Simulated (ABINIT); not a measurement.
A run of ABINIT 10.8.3 (patched build) is set up as follows.

File run.abi:

```
# Pseudopotentials
pp_dirpath "./"
pseudos "In.GGA_PBE-JTH.xml, As.GGA_PBE-JTH.xml"

# Structure
acell 8.1473646477 8.1473646478 13.3958633024
rprim
     1.0000000000     0.0000000000     0.0000000000
    -0.5000000000     0.8660254038     0.0000000000
     0.0000000000     0.0000000000     1.0000000000
ntypat 2
znucl 49 33
natom 4
typat 1 1 2 2
xred
     0.3333333333     0.6666666667     0.0005881400
     0.6666666667     0.3333333333     0.5005881400
     0.3333333333     0.6666666667     0.3749118600
     0.6666666667     0.3333333333     0.8749118600

# Plane-wave basis
ecut 17.0
pawecutdg 34.0

# k points
kptopt 1
ngkpt 9 9 5
nshiftk 1
shiftk 0.0 0.0 0.0

# Exchange and correlation
ixc 11

# Bands and occupations
nband 34
occopt 3
tsmear 0.00183747

# SCF cycle
nstep 100
tolvrs 1.0e-9

# Output
iomode 3
prtwf 0
prtden 0
prteig 0
prtebands 0
enunit 2
```

Potentials or basis: JTH PAW PBE v2.0.

Command:

```bash
$ abinit run.abi > log 2>&1
```

Task: Predict the largest force.

Result: 0.006 eV/Å.

Task: Predict the band gap on the k mesh.

Result: None (metal or under the smearing width).

Forces in eV/Å, atoms in the order of the input:
```
In   0.000  0.000  0.006
In   0.000  0.000  0.006
As   0.000  0.000 -0.006
As   0.000  0.000 -0.006
```

Caveat: this crystal is a semiconductor, whose small gap the functional closes, so the metal is an error of the method.

Run time: the PBE single point behind this (4 atoms in its input) took 2 min on one thread of Arm Neoverse V2. The host was shared, so the time is rough.
